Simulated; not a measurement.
ScS:

```
Sc S
1.0
     0.00000    2.58300    2.58300
     2.58300    0.00000    2.58300
     2.58300    2.58300    0.00000
Sc S
1 1
Direct
  0.50000 0.50000 0.50000
  0.00000 0.00000 0.00000
```

```yaml
Program: an electronic-structure code
Task: relaxation of cell and atoms
Functional: RPBE
Potentials_or_basis: built-in PAW
Cutoff: "420 eV (not typed: the program's choice for these potentials)"
k_mesh: 9 × 9 × 9
Occupations: fermi-dirac, width 0.05 eV
Spin: no spin polarisation
```

At the start: volume 17.23 Å³/atom.

Q: Where does the relaxation end?

A: It ends after 4 steps and the volume is 18.28 Å³/atom (+6.0 %); space group Fm-3m (No. 225, to 0.05 Å).

Step by step:
```csv
step,energy change (eV),largest force (eV/Å),volume (Å³)
1,0.0000,0.0000,34.47
2,-0.0367,0.0000,36.62
3,-0.0368,0.0000,36.55
4,-0.0372,0.0000,36.55
```

Final structure:
```xyz
2
Lattice="0.0000 2.6341 2.6341 2.6341 0.0000 2.6341 2.6341 2.6341 0.0000" Properties=species:S:1:pos:R:3 pbc="T T T"
Sc    2.6341    2.6341    2.6341
S     0.0000    0.0000    0.0000
```

Caveat: the plane-wave basis is chosen anew once the cell has moved, so the energies of steps on either side of that aren't comparable; the PAW data sets come from PBE, with cores solved anew for the run's functional, which leaves a small shift of forces and pressure.

The RPBE cell relaxation behind this (2 atoms in its input) took 2 s of wall time on 2 threads of Arm Neoverse V2, with a peak memory of 0.31 GiB. The command was `dft run input.yaml --threads 2 --pin off --max-ram 5632MiB --backend cpu --events-out ev --progress --plain --runs-dir out`. The host was shared, so the time is rough. The program was a development build.
